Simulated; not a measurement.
## CoGe: do energies and stresses tell the same story?

The calculation used DFT r2SCAN, scalar-relativistic, plane waves, PAW.

Cutoff 500 eV; k points 8×8×8 on the computed 8-atom cell (Γ-centred); Gaussian smearing, width 0.10 eV; no spin polarisation.

Relaxed cell: P2_13, a = 4.580 Å, b = 4.580 Å, c = 4.580 Å, α = 90.00°, β = 90.00°, γ = 90.00°, 8 atoms in the primitive cell. Whether it is the stable form of this composition wasn't checked.

Energies at zero smearing and pressures from the stress tensor, at volumes with shape and atoms relaxed:
```
V (Å³/atom) E − E(first) (meV/atom) P (GPa)
     11.289                     0.00    12.94
     11.649                   -20.78     5.79
     12.009                   -27.01    -0.02
     12.370                   -21.57    -4.60
     12.730                    -7.07    -8.10
```

Problem. Check P = −dE/dV between neighbouring volumes, and get the bulk modulus from the pressures alone.

Solution. With 1 eV/Å³ = 160.2 GPa:
| middle V (Å³/atom) | −ΔE/ΔV (GPa) | mean P (GPa) |
| --- | --- | --- |
| 11.469 | 9.242 | 9.368 |
| 11.829 | 2.769 | 2.888 |
| 12.189 | -2.419 | -2.308 |
| 12.550 | -6.448 | -6.348 |

The two differ by 0.13 GPa at most. The mean of two end pressures misses the average over a step by about ΔV² P″/12, up to 0.11 GPa here; with that taken off 0.02 GPa remains. Around V = 12.009 Å³/atom, the two neighbours give B = −V ΔP/ΔV = 12.009 × 10.39 / 0.721 = 173.2 GPa, against B0 = 171.2 GPa from the Birch–Murnaghan fit of the energies.

A ferromagnetic start lost its moments in a first run, so spin was left out; other magnetic orders weren't tried.

Timing: 6 of the runs behind this (inputs of 8 atoms) took 63 s to 6.3 min of wall time each (median 1.9 min), on 2 threads of Intel Xeon 6975P-C (Granite Rapids) or Intel Xeon Platinum 8375C (Ice Lake). Of these: r2SCAN relaxation (4 runs), 63 s to 2.1 min each; r2SCAN cell relaxation, 6.3 min. The times give a sense of scale, and aren't a controlled comparison. The hosts were shared, and the program was a development build.
